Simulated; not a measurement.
The system is MnRh.

```
Rh Mn
1.0
     2.77893    0.00000    0.00000
     0.00000    2.77893    0.00000
     0.00000    0.00000    3.56000
Rh Mn
1 1
Direct
  0.50000 0.50000 0.50000
  0.00000 0.00000 0.00000
```

```yaml
Program: an electronic-structure code
Task: relaxation of cell and atoms
Functional: BLYP
Potentials_or_basis: built-in PAW
Cutoff: "420 eV (not typed: the program's choice for these potentials)"
k_mesh: 10 × 10 × 8
Occupations: fermi-dirac, width 0.05 eV
Spin: collinear spin, ferromagnetic start
Starting_moments: "[0.6, 4.0] μB"
```

At the start: volume 13.75 Å³/atom.

Question: Where does the relaxation end?

Answer: It ends after 11 steps and the volume is 14.64 Å³/atom (+6.5 %); space group Pm-3m (No. 221, to 0.05 Å); moment 4.16 μB per cell.

Step by step:
```csv
step,energy change (eV),largest force (eV/Å),volume (Å³)
1,0.0000,0.0000,27.49
2,-0.0826,0.0000,29.10
3,-0.1510,0.0000,29.95
4,-0.2145,0.0000,29.53
5,-0.2257,0.0000,29.19
6,-0.2259,0.0000,29.16
7,-0.2259,0.0000,29.16
8,-0.2359,0.0000,29.16
9,-0.2366,0.0000,29.32
10,-0.2366,0.0000,29.29
11,-0.2367,0.0000,29.29
```

Final structure:
```
Rh Mn
1.0
     3.08659    0.00000    0.00000
     0.00000    3.08659    0.00000
     0.00000    0.00000    3.07406
Rh Mn
1 1
Cartesian
  1.5433 1.5433 1.5370
  0.0000 0.0000 0.0000
```

Caveat: the plane-wave basis is chosen anew once the cell has moved, so the energies of steps on either side of that aren't comparable; the PAW data sets come from PBE, with cores solved anew for the run's functional, which leaves a small shift of forces and pressure.

Timing: the BLYP cell relaxation behind this (2 atoms in its input) took 2.4 min (wall time) on 2 threads of Intel Xeon at 2.5 GHz (Skylake/Cascade Lake), with a peak memory of 0.47 GiB. Launch command: `dft run input.yaml --threads 2 --pin off --max-ram 5632MiB --backend cpu --events-out ev --progress --plain --runs-dir out`. The host was shared, so the time is rough. The program was a development build.
